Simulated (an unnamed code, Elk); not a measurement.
Band structure of Co

```
Co
1.0
     2.51900    0.00000    0.00000
    -1.25950    2.18152    0.00000
     0.00000    0.00000    4.09100
Co
2
Direct
  0.33333 0.66667 0.25000
  0.66667 0.33333 0.75000
```

Atoms are numbered in the order listed.

The cell comes from COD entry 9011615, which wasn't checked; take it as a given geometry. It differs from other determinations.

Runs of this kind can end on a higher state of the open shell or of the magnetic order, so this needn't be the ground state of the method.

Level of theory: Elk 11.2.3 with local patches, DFT, PBE, all-electron APW+lo, Dirac cores, scalar-relativistic bands.

Settings: a Γ-centred 15×15×8 k mesh, Fermi–Dirac smearing of 0.0544 eV, R·Kmax = 8 on the mean sphere radius, lmax = 10, spin-polarised from start moments Co1 up, Co2 up, ending with a cell moment of 3.29 μB; the unnamed code's LAPW agrees with Elk's plain run of this crystal in finding no gap and within 0.2 μB a magnetic atom in the moment (where the two part, Elk's levels and gaps are left out).

Points in fractions of the reciprocal vectors of this cell: Γ (0, 0, 0), M (0.5, 0, 0), K (0.333, 0.333, 0), A (0, 0, 0.5), L (0.5, 0, 0.5), H (0.333, 0.333, 0.5). The path joins them by straight lines in the order Γ–M–K–Γ–A–L–H–A–L; legs that retrace an earlier one aren't tabulated. Energies are in eV from the Fermi level.

Q: List the spin-down levels at H between -14 and 8 eV.

A: -2.46 (×2), -2.39 (×2), -1.66 (×2), -0.14 (×2), 1.07 (×2), 6.12 (×2), 7.77 (×2).

Q: List the spin-up levels at Γ between -14 and 8 eV.

A: -8.83, -5.03, -2.59, -2.55 (×2), -2.25 (×2), -1.91 (×2), -0.88 (×2), -0.21, 5.93.

Q: List the spin-down levels at A between -14 and 8 eV.

A: -6.54 (×2), -1.47 (×2), -0.94 (×4), 0.72 (×4).

Q: What is the band gap?

A: none: bands cross the Fermi level, a metal.

Wall-clock times with 2 atoms in the input: unnamed code, 1.7 min on one thread (processor not recorded). Some hosts were shared with other jobs. The unnamed code was a development build.
